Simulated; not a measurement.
TlCl (started from an entry of an open crystallographic database), relaxed with r2SCAN+rVV10, was run under altered settings. All numbers are computed, without spin polarisation but where a row says otherwise.

```xyz
2
Lattice="3.7936 0.0000 0.0000 0.0000 3.7936 0.0000 0.0000 0.0000 3.7936" Properties=species:S:1:pos:R:3 pbc="T T T"
Tl    0.0000    0.0000    0.0000
Cl    1.8968    1.8968    1.8968
```

The base run's other keys:
```yaml
kpoints:
  mp_grid: { grid: [4, 4, 4] }
hamiltonian:
  xc: hse06
scf:
  occupations: { method: fixed }
  n_extra_bands: 4
```

It takes 11 iterations with 1045 plane waves at 420 eV and 10 k points, and leaves a mean stress of +2.00 GPa. The gap over this mesh is 2.736 eV. It ran on 4 threads of Arm Neoverse N1, with other jobs on the host.

Outcomes, with energy and stress as changes against the base:
```tsv
setting	outcome	ΔF (meV/atom)	Δ mean stress (GPa)	gap on the mesh (eV)	iterations	wall time
PBE hybrid, exx coeff 0.15, omega 0.5 1/Å	converged	–	+0.2	2.186	9	11 s
PBE hybrid, exx coeff 0.4, omega 0.5 1/Å	converged	–	-0.1	2.519	11	11 s
PBE hybrid, exx coeff 0.1, unscreened	converged	–	+0.2	2.540	10	10 s
PBE hybrid, exx coeff 0.35, omega 0.1 1/Å	converged	–	-0.2	3.471	11	11 s
scf.exx.max_outer_iter: 1	refused	–	–	–	–	2 s
scf.mixing.ndim: 30	converged	0.0	0.0	2.736	11	11 s
```
A dash marks a value that wasn't obtained or can't be compared. Stress is positive in compression. The base took 11 s.

- PBE hybrid, exx coeff 0.15, omega 0.5 1/Å. That is 15 % exact exchange, screened with ω = 0.5 1/Å, against HSE06's 25 % screened at 0.208 1/Å. The mean stress moves by +0.2 GPa and the gap on the mesh by -0.550 eV (to 2.186). Totals of different functionals aren't comparable.
- PBE hybrid, exx coeff 0.4, omega 0.5 1/Å. That is 40 % exact exchange, screened with ω = 0.5 1/Å, against HSE06's 25 % screened at 0.208 1/Å. The mean stress moves by -0.1 GPa and the gap on the mesh by -0.216 eV (to 2.519). Totals of different functionals aren't comparable.
- PBE hybrid, exx coeff 0.1, unscreened. That is 10 % exact exchange, at all ranges, against HSE06's 25 % screened at 0.208 1/Å. The mean stress moves by +0.2 GPa and the gap on the mesh by -0.196 eV (to 2.540). Totals of different functionals aren't comparable.
- PBE hybrid, exx coeff 0.35, omega 0.1 1/Å. That is 35 % exact exchange, screened with ω = 0.1 1/Å, against HSE06's 25 % screened at 0.208 1/Å. The mean stress moves by -0.2 GPa and the gap on the mesh by +0.735 eV (to 3.471). Totals of different functionals aren't comparable. The program warns that on this mesh the truncation of the exchange isn't bounded, so part of the change can be an error of the mesh.
- scf.exx.max_outer_iter: 1. The program doesn't start. Error: invalid value for `scf.exx.max_outer_iter`: an exchange loop that starts behind the semilocal warm-up accepts no state before cycle 2, and this deck runs one: type 2 or more, or drop the key

Within 1 meV an atom, 0.1 GPa and 0.005 eV of the base stay: scf.mixing.ndim: 30.

Spin-orbit coupling is left out; in compounds of Pb, Bi, Tl or Hg it can lower a gap by up to about 1 eV, split its edges or invert the bands.

The program warns that its thresholds are loose for a hybrid's stress.

The meshes of the hybrids are coarse, so their gaps aren't converged to the digits shown.
